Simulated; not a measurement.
H₄NF: do the settings matter for the field gradients?

Cell: a computed structure from the Materials Project (it need not be an observed phase).

```cif
data_H4NF
_symmetry_space_group_name_H-M 'P6_3mc'
_symmetry_Int_Tables_number 186
_cell_length_a 4.4077
_cell_length_b 4.4077
_cell_length_c 7.1363
_cell_angle_alpha 90.000
_cell_angle_beta 90.000
_cell_angle_gamma 120.000
loop_
_atom_site_label
_atom_site_type_symbol
_atom_site_symmetry_multiplicity
_atom_site_Wyckoff_symbol
_atom_site_fract_x
_atom_site_fract_y
_atom_site_fract_z
H1 H 6 c 0.5379 0.0758 0.9231
H3 H 2 b 0.3333 0.6667 0.2286
N N 2 b 0.3333 0.6667 0.3747
F F 2 b 0.3333 0.6667 0.9976
```

One atom of each set is listed.

Reference run. The numbers come from a DFT calculation (PBE, plane waves and PAW, scalar-relativistic, 420 eV cutoff, Γ-centred 6×6×4 k-points, Fermi–Dirac smearing 0.02 eV).

Question: The input is changed as follows: `basis.ecutwfc`: not typed → 800 eV. What happens to V_zz (10²¹ V/m²) and η?

Answer: 

```tsv
site	V_zz reference	η reference	V_zz changed	η changed
H1	2.47	0.00	2.42	0.00
H3	2.46	0.00	2.41	0.00
F	-0.056	0.00	-0.055	0.00
```

The largest change of V_zz is on H1, from 2.47 to 2.42. In per cent, |V_zz| changes by -2 on H (all sites that start above 0.5). Sites with |V_zz| of 0.02 or less aren't listed. SCF iterations: 6 and 7.

On the reference run: The largest force is 0.3 eV/Å, so the atoms aren't at the calculated equilibrium and relaxing them would move these values. The lattice is static: at room temperature ammonium may turn and average the couplings of its hydrogen.

Of two timed runs behind this (inputs of 12 atoms), the shorter needed 4.5 s of wall time and the longer 10 s, on one thread of Intel Xeon 6975P-C (Granite Rapids). Launch command: `dft run input.yaml --threads 1 --pin off --max-ram 2560MiB --backend cpu --events-out ev --progress --plain --runs-dir out`. The hosts were shared, and the program was a development build.
